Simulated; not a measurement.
TaC: the effect of functional

Crystal: TaC.

```
Ta C
1.0
     0.00000    2.19296    2.19296
     2.19296    0.00000    2.19296
     2.19296    2.19296    0.00000
Ta C
1 1
Direct
  0.00000 0.00000 0.00000
  0.50000 0.50000 0.50000
```

The cell isn't the ideal one: volume scaled by 0.96.

Alike in all runs:

| Quantity | Value |
| --- | --- |
| Program | unnamed code |
| Task | single point |
| Potentials or basis | all-electron LAPW, scalar-relativistic |
| Basis error allowed | 0.001 eV/atom |
| k mesh | 10 × 10 × 10 |
| Occupations | fermi-dirac, width 0.05 eV |
| Spin | no spin polarisation |

```tsv
functional	cutoff	pressure (GPa)
LDA	341 eV (chosen from the basis error)	6.6
PBEsol	340 eV (chosen from the basis error)	?
r2SCAN	340 eV (chosen from the basis error)	19.1
```

Problem. What does the run with functional PBEsol give?

Solution. Pressure 13.2 GPa.

Runs at the PBE level aren't shown here.

Wall-clock times with 2 atoms in the input: PBEsol single point, 14 s; LDA single point, 14 s; r2SCAN single point, 17 s. They ran on one thread of Arm Neoverse V1. The times give a sense of scale, and aren't a controlled comparison. The hosts were shared with other jobs. The program was a development build.
